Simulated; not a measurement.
## LDA, PBE, PBEsol and r²SCAN on ZnAu

```yaml
crystal:
  lattice:
    - [3.14700, 0.00000, 0.00000]
    - [0.00000, 3.14700, 0.00000]
    - [0.00000, 0.00000, 3.14700]
  atoms:
    - { symbol: Zn, position: [0.50000, 0.50000, 0.50000] }
    - { symbol: Au, position: [0.00000, 0.00000, 0.00000] }
```

Atom numbers follow the list: Zn1, Au2.

The cell is COD entry 1510322, as deposited and not checked against the literature; nothing was relaxed.

No spin–orbit coupling, which matters for the heavy atoms here.

One fixed cell is solved with several functionals by full-potential LAPW, scalar-relativistically. A positive pressure means that the functional wants a larger cell.

The runs use a Γ-centred 13×13×13 k mesh, Fermi–Dirac smearing of 0.05 eV, basis error target 0.5 meV/atom, no spin polarisation.

Task: Order the settings by the pressure that they give at this fixed cell, lowest first.
A. LDA
B. PBEsol
C. r²SCAN
D. PBE

Result: A (-6.84 GPa), B (-2.39 GPa), C (0.23 GPa), D (4.87 GPa).

```tsv
setting	P (GPa)	lowest level at Γ above −25 eV, from the valence-band top or, without a gap, the Fermi level (eV)
PBE	4.87	-10.68
LDA	-6.84	-10.70
PBEsol	-2.39	-10.70
r²SCAN	0.23	-11.09
```

Timing: 4 timed runs behind this (inputs of 2 atoms) needed 45 to 55 s of wall time each, on one thread of Arm Neoverse V1 (where recorded). Launch command of the longest: `dft run input.yaml --threads 1 --pin off --max-ram 2048MiB --backend cpu --events-out ev --progress --plain --runs-dir out`. Some hosts were shared, and the program was a development build.
